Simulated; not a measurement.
# ZrO₂: ⁹¹Zr nuclear quadrupole resonance

Cell: a COD entry (perhaps calculated rather than measured), ions relaxed with PBE at fixed cell.

Space group P2_1/c (No. 14); a = 5.1487, b = 5.2023, c = 5.3231 Å, β = 99.16°.

```csv
site,Wyckoff,site symmetry,x,y,z
Zr,4e,1,0.2766,0.0421,0.2097
O5,4e,1,0.4482,0.7576,0.4789
O9,4e,1,0.0702,0.3353,0.3422
```

One atom of each set is listed.

All values are calculated (DFT, PBE, plane waves and PAW (field gradients read without the response of the frozen cores, which leaves them typically 4 to 6 % off), scalar-relativistic, 420 eV cutoff, Γ-centred 4×4×4 k-points, Fermi–Dirac smearing 0.02 eV), not measured.

⁹¹Zr: I = 5/2, Q = -176.0 mb (year-2017 value). Static lattice, zero field.

Question: At which frequencies do the ⁹¹Zr NQR lines lie?

Answer: For I = 5/2 and η = 0 the lines are 3|C_Q|/20 and twice that; η pulls their ratio below 2.

```csv
site,atoms,V_zz (10²¹ V/m²),C_Q (MHz),η,line frequencies (MHz)
Zr,4,5.35,-22.8,0.13,"3.48, 6.81"
```

At this cell the principal stresses reach 6 GPa in size with PBE, which can matter for small gradients. Without spin–orbit coupling (the program notes it for Zr) the gradients can shift by some per cent, and by up to a factor of two, as the program warns.

The relaxation (6 steps) took 39 s of wall time (38 s of CPU time) and 0.58 GiB at its peak, on 1 thread of AMD EPYC 9R14 (Zen 4) (x86_64; 16 cores open to the job, memory cap 3.0 GiB, no GPU), a shared host with a load of 0.2 a core.
